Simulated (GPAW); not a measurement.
Wanted: an ASE script for a GPAW 26.7.0 run.

```
Task                : relaxation of cell and atoms
Functional          : RPBE
Dispersion          : D4
Potentials or basis : the program's PAW data sets (release 1.2.1) made for this functional
Cutoff              : 600 eV
Basis               : pw
k mesh              : 8 × 8 × 4
Occupations         : fermi-dirac, width 0.05 eV
Spin                : no spin polarisation
Maxiter             : 150
Optimizer           : BFGS
Fmax                : 0.01 eV/Å
Max steps           : 40
Convergence         : density=1e-05 forces=0.0001
```

The structure of GaAs lies in GaAs.xyz:

```xyz
4
Lattice="3.9935904432 0.0000000000 0.0000000000 -1.9967952216 3.4585507761 0.0000000000 0.0000000000 0.0000000000 6.5861091900" Properties=species:S:1:pos:R:3 pbc="T T T"
As     1.9967952218      1.1528502586      5.7563641512
As    -0.0000000002      2.3057005175      2.4633095562
Ga     1.9967952218      1.1528502586      3.2929498759
Ga    -0.0000000002      2.3057005175      6.5860044709
```

Measurements of this composition are mostly on another form, of space group No. 216.

One way to write it, as run:

run.py

```python
from ase.calculators.mixing import SumCalculator
from ase.filters import FrechetCellFilter
from ase.io import read, write
from ase.optimize import BFGS
from dftd4.ase import DFTD4
from gpaw import GPAW, PW

atoms = read('GaAs.xyz')

calc = GPAW(mode=PW(600),
            xc='RPBE',
            kpts={'size': (8, 8, 4), 'gamma': True},
            occupations={'name': 'fermi-dirac', 'width': 0.05},
            nbands=18,
            convergence={'density': 1e-05, 'forces': 0.0001},
            maxiter=150,
            txt='gpaw.txt')
atoms.calc = SumCalculator([calc, DFTD4(method='rpbe')])
opt = BFGS(FrechetCellFilter(atoms), trajectory='relax.traj', logfile='-')
done = opt.run(fmax=0.01, steps=40)
calc.write('gs.gpw')
write('result.traj', atoms)
print('Converged:', done)
print('Cell:', atoms.cell.cellpar().round(4))
print('Volume:', round(atoms.get_volume(), 4))
print(atoms.get_scaled_positions().round(5))
```

Potentials or basis: the program's PAW data sets (release 1.2.1) made for this functional, pw.

Launch:

```console
$ OMP_NUM_THREADS=1 python run.py
```

Results of the run:

```
Relaxed volume                         : 22.60 Å³/atom
Relaxed cell                           : a = 3.985 Å, b = 3.985 Å, c = 6.572 Å, α = 90.00°, β = 90.00°, γ = 120.00°
Space group after relaxing (to 0.05 Å) : P6_3mc (No. 186)
Energy gained by relaxing              : 0.2 meV/atom
Ionic steps                            : 5
Pressure after relaxing                : 0.0 GPa
Band gap on the k mesh                 : 0.70 eV, direct
Dispersion energy per atom             : -0.776 eV
```

Caveat: the real-space grid changes only in steps as the cell moves.

Wall time 4 min on 1 thread of Arm Neoverse V1 (shared host), peak memory 0.33 GiB.
